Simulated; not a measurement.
# HfTe2 (P-3m1): single point with RPBE

Aim: the single point of HfTe2 with RPBE.

Everything below comes from runs of the program. Logs are shortened: lines on timing, memory, paths and dates and some standing lists are left out, and cuts for length are marked.

## 1. The undisturbed crystal

The structure is trigonal, space group P-3m1 (No. 164). Conventional cell: a = 3.992 Å, b = 3.992 Å, c = 7.032 Å, α = 90.00°, β = 90.00°, γ = 120.00°. Around Hf (site symmetry -3m) lie 6 Te at 2.89 Å. Around Te (site symmetry 3m) lie 3 Hf at 2.89 Å.

The cell is a database's computed one.

## 2. Single point, RPBE, collinear spin, random start (atoms moved at random, drawn with an rms of 0.05 Å)

Contents of input.yaml:

```yaml
crystal:
  lattice:
    - [3.9924001523, 0.0, 0.0]
    - [-1.9962000762, 3.457519954, 0.0]
    - [0.0, 0.0, 7.03236271]
  atoms:
    - { symbol: Hf, position: [-0.002976, 0.006197, -0.00766], spin: -0.24 }
    - { symbol: Te, position: [0.663022, 0.324258, 0.755327] }
    - { symbol: Te, position: [0.318003, 0.662015, 0.250997] }
hamiltonian:
  xc: rpbe
  pseudopotentials: { kind: paw, level: accurate }
magnetization:
  spin_polarized: true
kpoints:
  mp_grid: { grid: [6, 6, 3] }
scf:
  occupations: { method: gaussian, width: 0.05 }
  n_extra_bands: 4
output:
  forces: true
  stress: true
  eigenvalues: true
  write_density: true
  write_potential: true
  elf: true
  volumetric_format: npy
```

Potentials or basis: built-in PAW earlier set.

Launch:

```bash
$ dft run input.yaml --threads 2 --pin off --max-ram 5120MiB --backend cpu --events-out ev --progress --plain --runs-dir out
```

Standard output:

```text
Warning: Te: the frozen core of the record relaxes in the run; the density that this induces, of no net charge, counts in the energy, the forces and the stress and is in none of the fields that output.write_density writes, but for the moments of the core's response to a field; where the core is relaxed in the converged state, core_induced_density.tsv beside their files holds, by atom and radius, the spherical part of it alone, to first order, the core's and, with some records, what their partial waves miss of the valence's (output.write_density, Limitations, says what it leaves out); compare the fields only with those of runs on the same records
Warning: the band count 33 (scf.n_extra_bands) hosts the net moment |M| = 0.2400 μB (N_el = 58) but caps the reachable moment at 2·n_bands − N_el = 8.0000 μB, below the 35 bands that the automatic rule leaves for it — a moment growing past the seed, or the majority channel's smearing tail, pins there with fewer empty majority states than that count leaves; raise or omit scf.n_extra_bands unless the cap is intended
Warning: RAYON_NUM_THREADS=2 ignored (pool sized by the plan → 2); use --threads N
scf.n_extra_bands = 4 over 29 filled bands (N_el = 58.0): the run solves 33 bands
Engine: dft, aarch64-unknown-linux-gnu
Pseudopotentials: kind: paw, level: accurate
Pseudopotential: Hf, paw, valence charge 26, recommended cutoff 620 eV (high), Hf.paw
Pseudopotential: Te, paw, valence charge 16, recommended cutoff 430 eV (normal), Te.paw#accurate
Functional definition: RPBE
  parameter kappa = 0.804
  parameter beta = 0.06672455060314922
  exchange = rpbe_x(kappa = kappa, mu = beta*pi^2/3)
  correlation = pbe_c(beta = beta)
Crystal: 3 atoms, lattice volume = 97.073 Å³
Basis set: ecut = 620 eV, 3431 PW (Γ), exchange–correlation on 72×72×120 points (8 copies of the dense FFT grid, shifted against one another)
Bands: 33, of which v1, the nominal top of the filled ones, is band 29 counted from 1 (28 counted from 0)
Symmetry: 1 space group operations
Space group: P1 (ITA 1), of the structure as read, at distance tolerance 4.6e-5 Å
Magnetic group: BNS 1.1 (UNI 1), of the structure as read, at distance tolerance 4.6e-5 Å
k-points: 56 of 108 (time reversal used)
Non-local potential: Hf, projectors of the file, l = 0: 3, l = 1: 3, l = 2: 2, l = 3: 3
Non-local potential: Te, projectors of the file, l = 0: 3, l = 1: 3, l = 2: 3, l = 3: 2, l = 4: 1
PAW form: soft (Blöchl's): semilocal exchange-correlation on the pseudo side does not see the compensation charge
PAW frozen core: Hf, regenerated for the run's functional, and the local potential with it (the file was generated under x = pbe(κ = 0.804, μ = 0.2195149727645171), c = pbe(β = 0.06672455060314922))
PAW frozen core: Te, regenerated for the run's functional, and the local potential with it (the file was generated under x = pbe(κ = 0.804, μ = 0.2195149727645171), c = pbe(β = 0.06672455060314922))
PAW one-centre angular grid: Hf, 590 points (default); XC on 96 Gauss nodes
PAW one-centre angular grid: Te, 590 points (default); XC on 64 Gauss nodes
Initial density: superposition of atomic densities (chi_scale 0.1, normalization cell, long waves kept (reshape's long-wave potential 0.07 eV rms))
Starting moments: Σ|m| = 0.24 μB on 1 of 3 sites
Initial wavefunctions: pseudopotential atomic-orbital guess
Functional: x = rpbe, c = pbe(β = 0.06672455060314922)
SCF iter   1: F=—  HF=-29730.927486 eV  |F-HF|=—  |Δ(HF+E_count)|=         —  Δρ=2.08e-2 (↑2.08e-2 ↓1.90e-2)  dr2=5.50e0  dr2_m=3.68e-3  M=-0.046 μB ∫|m|=0.082 μB  β_m=0.30  ethr=3.10e-3  ⟨swp⟩=6.1  Hψ=12517  notcnv=0
Mixer restart at iter 1: flushing history
preconditioner: auto → Kerker (q_TF=auto, 2.504 Å⁻¹)  [metal: Δε(μ)=0.016 eV  Ē_g=10.920 eV  σ=0.050 eV  W_gap=0.17  n_scr=22 (ndim 8)  ℏωp=20.6 eV  f_vac=0.076  D(μ)=2.22/eV (n_scr^D=22)]
spin=Collinear: Kerker preconditioning applied to the charge; magnetization (m = ρ↑ − ρ↓) channel mixes plain (no charge-response kernel on spin).
SCF iter   2: F=—  HF=-29730.578045 eV  |F-HF|=—  |Δ(HF+E_count)|=   3.49e-1  Δρ=1.49e-2 (↑1.49e-2 ↓1.38e-2)  dr2=3.05e0  dr2_m=1.48e-3  M=-0.071 μB ∫|m|=0.099 μB  β_m=0.63  ethr=3.10e-3  ⟨swp⟩=2.0  Hψ=4952  notcnv=0  defer=4
SCF iter   3: F=—  HF=-29730.110679 eV  |F-HF|=—  |Δ(HF+E_count)|=   4.67e-1  Δρ=4.73e-3 (↑4.45e-3 ↓4.73e-3)  dr2=2.84e-1  dr2_m=2.17e-4  M=-0.056 μB ∫|m|=0.083 μB  β_m=0.60  ethr=3.10e-3  ⟨swp⟩=3.2  Hψ=7304  notcnv=0  defer=4
SCF iter   4: F=—  HF=-29730.061836 eV  |F-HF|=—  |Δ(HF+E_count)|=   4.88e-2  Δρ=2.56e-3 (↑2.56e-3 ↓2.56e-3)  dr2=9.57e-2  dr2_m=1.03e-4  M=-0.043 μB ∫|m|=0.067 μB  β_m=0.64  ethr=4.90e-4  ⟨swp⟩=2.1  Hψ=6477  notcnv=0
SCF iter   5: F=—  HF=-29730.051033 eV  |F-HF|=—  |Δ(HF+E_count)|=   1.08e-2  Δρ=1.37e-3 (↑1.37e-3 ↓1.35e-3)  dr2=2.82e-2  dr2_m=2.47e-5  M=-0.027 μB ∫|m|=0.044 μB  β_m=0.82  ethr=1.65e-4  ⟨swp⟩=2.2  Hψ=5842  notcnv=0
SCF iter   6: F=—  HF=-29730.054265 eV  |F-HF|=—  |Δ(HF+E_count)|=   3.23e-3  Δρ=7.96e-4 (↑7.96e-4 ↓7.15e-4)  dr2=7.17e-3  dr2_m=4.82e-6  M=-0.011 μB ∫|m|=0.018 μB  β_m=0.91  ethr=4.85e-5  ⟨swp⟩=2.0  Hψ=5058  notcnv=0
SCF iter   7: F=—  HF=-29730.056751 eV  |F-HF|=—  |Δ(HF+E_count)|=   2.49e-3  Δρ=3.19e-4 (↑3.19e-4 ↓2.87e-4)  dr2=5.06e-4  dr2_m=1.99e-6  M=-0.006 μB ∫|m|=0.010 μB  β_m=0.96  ethr=1.24e-5  ⟨swp⟩=2.0  Hψ=5796  notcnv=0
SCF iter   8: F=—  HF=-29730.057706 eV  |F-HF|=—  |Δ(HF+E_count)|=   9.55e-4  Δρ=1.15e-4 (↑1.02e-4 ↓1.15e-4)  dr2=8.62e-5  dr2_m=4.49e-7  M=-0.003 μB ∫|m|=0.004 μB  β_m=0.98  ethr=8.72e-7  ⟨swp⟩=3.0  Hψ=8138  notcnv=0
SCF iter   9: F=—  HF=-29730.057843 eV  |F-HF|=—  |Δ(HF+E_count)|=   1.37e-4  Δρ=4.38e-5 (↑4.38e-5 ↓4.21e-5)  dr2=1.36e-5  dr2_m=7.65e-8  M=-0.001 μB ∫|m|=0.002 μB  β_m=0.99  ethr=1.49e-7  ⟨swp⟩=3.0  Hψ=8067  notcnv=0
SCF iter  10: F=—  HF=-29730.057886 eV  |F-HF|=—  |Δ(HF+E_count)|=   4.34e-5  Δρ=2.21e-5 (↑2.21e-5 ↓2.10e-5)  dr2=3.24e-6  dr2_m=1.33e-8  M=-0.000 μB ∫|m|=0.001 μB  β_m=0.99  ethr=2.35e-8  ⟨swp⟩=2.2  Hψ=6859  notcnv=0
SCF iter  11: F=—  HF=-29730.057896 eV  |F-HF|=—  |Δ(HF+E_count)|=   9.58e-6  Δρ=1.12e-5 (↑1.08e-5 ↓1.12e-5)  dr2=7.35e-7  dr2_m=1.62e-9  M=-0.000 μB ∫|m|=0.000 μB  β_m=0.99  ethr=5.58e-9  ⟨swp⟩=2.3  Hψ=6484  notcnv=0
SCF iter  12: F=—  HF=-29730.057898 eV  |F-HF|=—  |Δ(HF+E_count)|=   2.25e-6  Δρ=3.60e-6 (↑3.60e-6 ↓3.60e-6)  dr2=8.96e-8  dr2_m=4.40e-12  M=-0.000 μB ∫|m|=0.000 μB  β_m=1.00  ethr=1.27e-9  ⟨swp⟩=2.5  Hψ=6366  notcnv=0
SCF iter  13: F=-29730.057898 eV  HF=-29730.057898 eV  |F-HF|=1.03e-8  |Δ(HF+E_count)|=   1.73e-7  Δρ=1.35e-6 (↑1.34e-6 ↓1.35e-6)  dr2=1.27e-8  dr2_m=3.17e-12  M=0.000 μB ∫|m|=0.000 μB  ethr=1.54e-10  ⟨swp⟩=6.7  Hψ=25675  notcnv=0
SCF 1 converged in 13 iterations: F = -29730.057898 eV  dr2 = 1.27e-8
WARN: the starting moments were not kept: the SCF closed with an absolute magnetisation of 1.3e-5 μB, where they sum to 0.24 μB in size (1 site). That is at most 0.1 of that sum. Measured as dr2_m measures the in/out step, that magnetisation stands 1.3e-11 eV from none, at or under the dr2_threshold of 1.0e-7 eV: it is no larger than a step whose dr2_m would equal this threshold. The system may hold no moment; this SCF shows only that its start led to no more than that. To try another start: raise the starting moments (crystal.atoms[].spin, magnetization.per_species, magnetization.initial_magnetization, or on a non-collinear deck that types none of these the spinor_matrix: blocks that start its atoms; where the total moment is fixed, keep their sum and leave initial_magnetization as it is; typed ones take the place of any that the run laid by itself, positive ones on a crystal's lanthanoids without a Hubbard term where scf.initial_density.shell_occupations: [] is typed) or, if the notice of its spin-set hold's release reads "site moments contracting" or "site moments show no strong build", lengthen the hold (scf.mixing.spin_hold: { on: { confirm: 4 } }). Each may lead to a state that holds a moment. A second SCF, from the converged charge density, with the starting moments and any scf.initial_density.shell_occupations laid on it anew, would have followed, and was not run: the deck does not ask for one (magnetization.retry_lost_moments is false, the default). To let it run, set magnetization.retry_lost_moments: true and run the deck again, where that key's refused combinations let it; where memory then withholds it, that run's warning says so.
SCF converged after 13 iterations
Magnetization: 0.0000 μB (29.0000 up, 29.0000 down)
Absolute magnetization: 0.0000 μB (∫|ρ↑−ρ↓|, with the PAW one-centre terms)
Spin contamination: 0.0000 ħ² per cell (⟨S²⟩ above its minimum at these occupations)
Per-site moments (μB) at R_I (Å): [(5.112875209640209e-6, 1.1566172158470964), (-7.569260770142027e-7, 1.1566172158470964), (-1.1192770541591295e-6, 1.1991617179651641)]
Free energy (F): -29730.057898 eV
Harris-Foulkes:  -29730.057898 eV  (|F-HF|=1.03e-8)
Internal energy: -29730.056101 eV  (E = F + TS)
E sigma→0 (E₀):  -29730.057000 eV
Entropy (-TS):   -0.001797 eV (-0.599 meV/atom)
Fermi energy:    9.916037 eV
--- Per-component energies (eV) ---
  E_band       = -730.423915
  E_kinetic    = 871.875131
  E_local      = -16273.006311  (includes V_loc(G=0)·N_el)
  E_nonlocal   = 3676.787252
  E_hartree    = 6161.326338
  E_xc         = -1274.930349
  E_vxc        = -490.441552  (∫ρ·V_xc dr)
  E_paw        = -16335.311729  (= ΣΔE_a, less E_core_relax)
  E_vpaw       = -838.288599  (= ΣTr[D̂ρ^β], less what the cores' own moments, if any, meet on the grid)
  E_core_relax = -0.000423  (the energy of the cores' relaxation)
  E_aug_tail   = 0.000006  (compensation charges beyond the density's cutoff)
  E_ewald      = -6556.528618
  E_core_change = -0.267398  (= ΣΔE_core)
  E_smearing   = -0.001797  (= −TS)
  E_closure    = 0.000000  (closes the sum)
  Σ components = -29730.057898   (vs F -29730.057898, Δ=0.00e0)
--- Forces (eV/Å), atoms counted from 1 ---
  atom   1  Hf     0.06144455    -0.22848668     0.89586984
  atom   2  Te    -0.17410352     0.18553856    -0.78589303
  atom   3  Te     0.11265891     0.04294462    -0.10995721
  max |Σ_I F_I| component: 1.96e-5 eV/Å
--- Stress (GPa, compression-positive) ---
        2.153984      -0.323259       0.788891
       -0.323259       1.638649      -0.370447
        0.788891      -0.370447       3.349715
  P = ⅓ Tr σ = 2.3808 GPa (23.808 kbar)
--- Band table (eV; the first three rows and the last of 112) ---
  k-point 0 ↑: bands = ["-53.1921", "-26.6944", "-26.6914", "-26.6716", "-26.6680", "-26.6583", "-26.5181", "-26.5156", "-26.4965", "-26.4951", "-26.4835", "-21.7627", "-21.7581", "-21.7535", "-3.1734", "-3.1523", "-3.1507", "-3.1388", "-3.1376", "-3.1341", "-3.1311", "-2.2508", "-0.9352", "4.8918", "7.5777", "7.6164", "9.5294", "10.0745", "10.1169", "10.7308", "10.7859", "10.8028", "13.7195"]
  k-point 1 ↑: bands = ["-53.1921", "-26.6944", "-26.6914", "-26.6716", "-26.6680", "-26.6583", "-26.5181", "-26.5156", "-26.4965", "-26.4951", "-26.4835", "-21.7627", "-21.7581", "-21.7535", "-3.1737", "-3.1527", "-3.1507", "-3.1388", "-3.1376", "-3.1341", "-3.1311", "-2.1281", "-1.1506", "5.5380", "7.5986", "7.6388", "8.1463", "9.9901", "10.0180", "10.7285", "10.7789", "11.1567", "13.9441"]
  k-point 2 ↑: bands = ["-53.1918", "-26.6943", "-26.6905", "-26.6716", "-26.6682", "-26.6578", "-26.5175", "-26.5152", "-26.4969", "-26.4952", "-26.4829", "-21.7751", "-21.7593", "-21.7554", "-3.1706", "-3.1529", "-3.1493", "-3.1402", "-3.1376", "-3.1360", "-3.1318", "-1.9800", "-0.8672", "5.2319", "7.0171", "7.6459", "8.2004", "9.2764", "9.4386", "10.5315", "11.4485", "11.5186", "13.3463"]
  k-point 55 ↓: bands = ["-53.1908", "-26.6918", "-26.6903", "-26.6730", "-26.6673", "-26.6555", "-26.5168", "-26.5130", "-26.4980", "-26.4953", "-26.4812", "-21.8231", "-21.7734", "-21.7403", "-3.1639", "-3.1594", "-3.1509", "-3.1398", "-3.1384", "-3.1307", "-3.1299", "-0.9827", "-0.5701", "4.7484", "6.0401", "7.2079", "7.5197", "8.1912", "8.7221", "9.8513", "12.1907", "12.2001", "13.3615"]
```

Run time: 53 s. Hardware: 2 threads of Arm Neoverse V1, shared host; peak memory 0.74 GiB.

Results:

```yaml
Free_energy: -29730.0579 eV
Pressure: 2.4 GPa
Largest_force: 0.927 eV/Å
Band_gap_on_the_k_mesh: none (metal or under the smearing width)
Net_moment: 0.00 μB per cell
Absolute_moment: 0.00 μB per cell
```

Forces on the atoms (eV/Å):
```
Hf   0.061 -0.228  0.896
Te  -0.174  0.186 -0.786
Te   0.113  0.043 -0.110
```

Caveat: the PAW data sets come from PBE, with cores solved anew for the run's functional, which leaves a small shift of forces and pressure; the starting moments weren't kept. The run has no spin-orbit coupling, so splittings on Hf, Te are missing.
